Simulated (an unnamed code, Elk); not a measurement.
## NbN: near-edge spectrum at the N K edge

```
Nb N
1.0
     0.00000    2.19450    2.19450
     2.19450    0.00000    2.19450
     2.19450    2.19450    0.00000
Nb N
1 1
Direct
  0.50000 0.50000 0.50000
  0.00000 0.00000 0.00000
```

Atoms are numbered in the order listed.

The geometry is COD entry 1538667, unchecked; take it as a test cell.

Computed with DFT, PBE, all-electron APW+lo, Dirac cores, scalar-relativistic bands (Elk 11.2.3 with local patches).

Settings: a Γ-centred 13×13×13 k mesh, Fermi–Dirac smearing of 0.272 eV, R·Kmax = 8 on the mean sphere radius, lmax = 10, no spin polarisation; the unnamed code's LAPW agrees with Elk's plain run of this crystal in finding no gap (where the two part, Elk's levels and gaps are left out).

The N 1s shell is put among the bands by a local orbital, and Im ε is summed over dipole transitions between independent particles: no core hole and no many-body shifts, Lorentzian width 0.27 eV, then smoothed by a Gaussian of σ = 0.45 eV. The mean is that of the xx, yy and zz components. Energies count from the threshold (the core level to the lowest empty state), 378 eV on the Kohn–Sham scale; measured edges lie higher. Heights depend on the basis, and the smearing of the occupations adds weight just under the threshold. Peak positions grow less certain, by 1 to 2 eV, past some 12 eV over an onset, and fine ripples come from the finite k mesh.

Where do the distinct peaks (prominence of 5 units or more within the range shown) of the orientation-averaged spectrum lie (height, with the largest as 100)?

1.9 eV (91), 6.2 eV (93), 12.4 eV (100), 16.5 eV (41).

Tabulate the spectrum, scaled to 100 at the maximum of the mean.


| E − threshold (eV) | mean |
| --- | --- |
| -1.4 | 6 |
| -0.6 | 15 |
| 0.2 | 38 |
| 1.0 | 66 |
| 1.8 | 90 |
| 2.6 | 76 |
| 3.3 | 58 |
| 4.1 | 65 |
| 4.9 | 82 |
| 5.7 | 90 |
| 6.5 | 92 |
| 7.3 | 73 |
| 8.1 | 65 |
| 8.9 | 66 |
| 9.7 | 52 |
| 10.5 | 41 |
| 11.3 | 56 |
| 12.1 | 95 |
| 12.9 | 86 |
| 13.7 | 44 |
| 14.5 | 28 |
| 15.2 | 26 |
| 16.0 | 35 |
| 16.8 | 39 |
| 17.6 | 20 |

Wall-clock times with 2 atoms in the input: unnamed code, 34 s on one thread of Arm Neoverse V1. The times give a sense of scale. Some hosts were shared with other jobs. The unnamed code was a development build.
